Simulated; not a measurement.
## Deforming ZnPt

```yaml
crystal:
  lattice:
    - [2.86400, 0.00000, 0.00000]
    - [0.00000, 2.86400, 0.00000]
    - [0.00000, 0.00000, 3.51000]
  atoms:
    - { symbol: Zn, position: [0.50000, 0.50000, 0.50000] }
    - { symbol: Pt, position: [0.00000, 0.00000, 0.00000] }
```

Atoms are numbered in the order listed.

The cell is COD entry 1522602, as deposited and not checked against the literature; nothing was relaxed.

Spin–orbit coupling is left out, though it moves levels of the heavy atoms by tenths of an eV or more.

The calculation used DFT, PBE, all-electron LAPW, scalar-relativistic.

Numerical set-up: a Γ-centred 11×11×9 k mesh, Fermi–Dirac smearing of 0.05 eV, basis error target 0.25 meV/atom, no spin polarisation.

The unchanged cell is at 2.50 GPa, so energy changes include a term −P ΔV where the volume moves.

In a metal, stresses and small energies carry noise from the k mesh.

x, y and z are the Cartesian axes of the cell as listed; fractional coordinates follow a strain, and an engineering shear is twice the off-diagonal strain component.

(1) With this change (xy engineering shear strain of -1.5 %), what becomes of the energy and stress?

(2) With this change (x and y strained by -1 %, z held), what becomes of the energy and stress?

With atom 2 (Pt) moved by (0.2000, 0.0000, 0.0000) Å: energy change +42 meV/atom; stress change (xx, yy, zz, yz, xz, xy) 0.57, 2.41, 3.65, 0.00, 0.00, 0.00 GPa, compression positive; change of the force on Pt2 (-0.832, 0.000, 0.000) eV/Å.

(3) What force constant does this one finite step give for Pt2 along its displacement (all its periodic images move with it)?

Results:

(1) Energy change under 1 meV/atom; stress change (xx, yy, zz, yz, xz, xy) 0.02, 0.02, 0.03, 0.00, 0.00, 0.66 GPa, compression positive.

(2) Energy change +8 meV/atom; stress change (xx, yy, zz, yz, xz, xy) 4.29, 4.29, 3.51, 0.00, 0.00, 0.00 GPa, compression positive.

(3) k = −ΔF·u/|u|² = 4.16 eV/Å², so the force pulls the atom back.

Cost: 4 timed runs behind this (inputs of 2 atoms) took 20 to 74 s of wall time each, on one thread of Intel Xeon 6975P-C (Granite Rapids), where recorded. Launch command: `dft run input.yaml --threads 1 --pin off --max-ram 2048MiB --backend cpu --events-out ev --progress --plain --runs-dir out`. Some hosts were shared with other jobs. The program was a development build.
